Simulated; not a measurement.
Bulk crystal (TaRu) after relaxation:

```xyz
2
Lattice="3.0563 0.0000 0.0000 0.0000 3.0563 0.0000 0.0000 0.0000 3.4226" Properties=species:S:1:pos:R:3 pbc="T T T"
Ta    1.5282    1.5282    1.7113
Ru    0.0000    0.0000    0.0000
```

Miller indices refer to the conventional cell of P4/mmm (No. 123), a = 3.056 Å, b = 3.056 Å, c = 3.423 Å, α = 90.00°, β = 90.00°, γ = 90.00°.

Consider the (100) slab of 8 planes, 10.7 Å thick with 15 Å of vacuum as cut; outer planes Ru (top) and Ta (bottom), all atoms relaxed.

Method: DFT PBE, scalar-relativistic, plane waves, PAW. Cutoff 420 eV; k points 11×10×1 on the computed 8-atom cell (Γ-centred); Gaussian smearing, width 0.10 eV; no spin polarisation. The cell repeats along c with a dipole correction in the vacuum.

(1) Estimate the surface energy (mean of both faces).

(2) Give the work function.

(3) The top two planes lie 1.528 Å apart in the bulk. How does relaxation change this?

Spin-orbit coupling is left out, which matters for the bands of heavy elements.

Results:

(1) 2.65 J/m².

(2) 4.07 eV (top), 4.10 eV (bottom).

(3) The spacing becomes 1.200 Å (-21.5 %).

Time and hardware: 4 of the runs behind this (inputs of 2 to 8 atoms) took 5.2 s to 7.3 min of wall time each, on one thread of Arm Neoverse V1 or Intel Xeon at 2.7 GHz. The hosts were shared, and the program was a development build.
